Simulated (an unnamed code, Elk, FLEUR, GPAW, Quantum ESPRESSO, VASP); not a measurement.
## BaZrO3: programs and potentials compared

```
Ba Zr O
1.0
     4.19134    0.00000    0.00000
     0.00000    4.19134    0.00000
     0.00000    0.00000    4.19134
Ba Zr O
1 1 3
Direct
  0.00000 0.00000 0.00000
  0.50000 0.50000 0.50000
  0.50000 0.50000 0.00000
  0.50000 0.00000 0.50000
  0.00000 0.50000 0.50000
```

Alike in all runs: task single point; functional PBEsol; k mesh 6 × 6 × 6; occupations fermi-dirac, width 0.05 eV; no spin polarisation; no spin-orbit coupling. Pressure is positive in compression and, in plane waves, holds the error of the finite cutoff.

```
                           program and potentials  plane-wave cutoff (eV)                    notes  band gap (eV)  pressure (GPa)
GPAW, PAW data sets generated for this functional                     800                        -           3.11           -1.53
            Elk, all-electron APW+lo, large basis                       -                        -           3.16               -
                       FLEUR, all-electron, FLAPW                       -                        -           3.15               -
      VASP, PBE PAW files Ba_sv, O, Zr_sv, 520 eV                     520  potentials made for PBE           3.11           -0.10
                Quantum ESPRESSO, GBRV 1.5 PBEsol                     612                        -           3.15           -0.75
  unnamed, all-electron LAPW, scalar-relativistic                       -                        -           3.15           -1.25
```

The band gap spans 3.11 (VASP, PBE PAW files Ba_sv, O, Zr_sv, 520 eV) to 3.16 eV (Elk, all-electron APW+lo, large basis), with all-electron results at 3.15 to 3.16. The pressure spans -1.53 (GPAW, PAW data sets generated for this functional) to -0.10 GPa (VASP, PBE PAW files Ba_sv, O, Zr_sv, 520 eV), with all-electron results at -1.25. The gap is indirect and read on the mesh alone.

Differences between rows come from potentials, basis sets and numerical settings, since the functional is the same but for its coding. Runs on potential files found faulty are left out.

How long it took:

|  | GPAW | Elk | FLEUR | VASP | Quantum ESPRESSO | unnamed code |
| --- | --- | --- | --- | --- | --- | --- |
| wall time | - | - | - | - | - | 9.4 s |
| run on | 1 thread | 8 threads | 4 cores (one MPI rank each) | 2 cores (one MPI rank each) | 2 cores (one MPI rank each) | 4 threads |
| processor | Intel Xeon at 2.5 GHz (Skylake/Cascade Lake) | AMD EPYC 9R45 (Zen 5) | Intel Xeon Platinum 8375C (Ice Lake) | AMD EPYC 7R43 (Zen 3) | Intel Xeon 6975P-C (Granite Rapids) | Arm Neoverse V2 |
| launch command | `gpaw-setup -f PBEsol Ba O Zr; OMP_NUM_THREADS=1 python run.py` | `OMP_NUM_THREADS=8 elk` | `inpgen -f crystal.txt -profile fastHighL; mpirun -n 4 fleur_MPI -pe_per_kpt 1` | `mpirun -np 2 vasp_std > vasp.out` | several commands | `dft run input.yaml --threads 4 --pin off --max-ram 12288MiB --backend cpu --events-out ev --progress --plain --runs-dir out` |

Each time is that of a single run on a host shared with other jobs, which can slow it. A run may also have computed things that aren't shown. The unnamed code was a development build. The version of Quantum ESPRESSO was 7.5.
